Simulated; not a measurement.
# Si: from supercell energies to defect levels (Sb on the Si site)

Method: DFT PBE, scalar-relativistic, plane waves, PAW. Run with 420 eV cutoff, 2×2×2 k-mesh, shifted by half a step, Gaussian smearing of 0.01 eV, collinear spin in charge 0 alone.

Host crystal, relaxed:

```xyz
2
Lattice="0.0000 2.7350 2.7350 2.7350 0.0000 2.7350 2.7350 2.7350 0.0000" Properties=species:S:1:pos:R:3 pbc="T T T"
Si    4.1026    4.1026    4.1026
Si    2.7350    2.7350    2.7350
```

The Sb on the Si site was set at (0.750, 0.750, 0.750) of the host cell, in a supercell of 32 sites (655 Å³), relaxed at fixed cell in each charge q, from a start with the atoms near it displaced at random. The host's Kohn–Sham gap is 0.61 eV and its static dielectric constant 13.0 (mean). For each charge: the supercell's free energy over the neutral one with q electrons exchanged at the valence band top, F(q) − F(0) + qE_v; the image-charge term; and the term that aligns the potential far from the defect with the host's.

Spin-orbit coupling is left out, which matters for the bands and energies of heavy elements.

```json
{"q": "+1", "F(q) − F(0) + qE_v (eV)": "-0.893", "image charge (eV)": "0.184", "alignment (eV)": "0.339"}
{"q": "0", "F(q) − F(0) + qE_v (eV)": "0.000", "image charge (eV)": "0.000", "alignment (eV)": "0.000"}
```

**Question.** Add the terms and find the levels between neighbouring charges, ε(q/q′) = [A(q′) − A(q)]/(q − q′), with and without the two corrections.

**Answer.** A(q): -0.369 eV for +1, 0.000 eV for 0.
```csv
level,corrected (eV over E_v),uncorrected (eV)
(+1/0),0.37,0.89
```

As a check, a point charge in a simple cubic cell of this volume has q²αe²/(2εL) = 0.181 q² eV (e² = 14.40 eV Å, α = 2.837, L = 8.68 Å); the shape of the real cell can change it somewhat. The term grows as q², so it pushes donor levels down and acceptor levels up. The program doubts the alignment for q = +1, so levels beside it are uncertain by about that term.

**Question.** Which of these charges is lowest with the Fermi level at the valence band top, at mid-gap and at the conduction band bottom?

**Answer.** The line A(q) + qE_F that lies lowest gives the charge: +1 at E_F = 0.00 eV, +1 at E_F = 0.30 eV, 0 at E_F = 0.61 eV. In charge 0 the cell has partly filled levels, from a carrier spread over the host's bands, a defect level that the small cell broadens into a band, or a degenerate defect level, so the levels beside it are doubtful. Without the alignment that the program doubts, the level (+1/0) would lie at 0.71 eV, outside the gap, so these runs don't decide whether the defect changes charge there. Charges beyond those computed could lie lower near the band edges.

**Question.** The neutral defect forms at 0.91 eV with atoms taken from and returned to the elements. What are the formation energies at those three Fermi levels, and what share of sites would hold the defect at 1200 K with E_F at mid-gap, if the host still stood at that temperature?

**Answer.** E_f = E_f(0) + A(q) + qE_F = 0.54, 0.85, 0.91 eV. In the dilute limit the share is exp(−E_f/k_BT) = exp(−0.849/0.1034) = 2.7×10⁻⁴, leaving out degeneracy and vibrational entropy. Both elements stand at their elemental potentials, a limit that the host or competing compounds often put out of reach. The small cell and the narrow Kohn–Sham gap leave errors of tenths of an eV or more, which change the share by orders of magnitude.

Cost: 3 runs of about 6.4 core-minutes in all, on Intel Xeon 6975P-C (Granite Rapids) (shared hosts).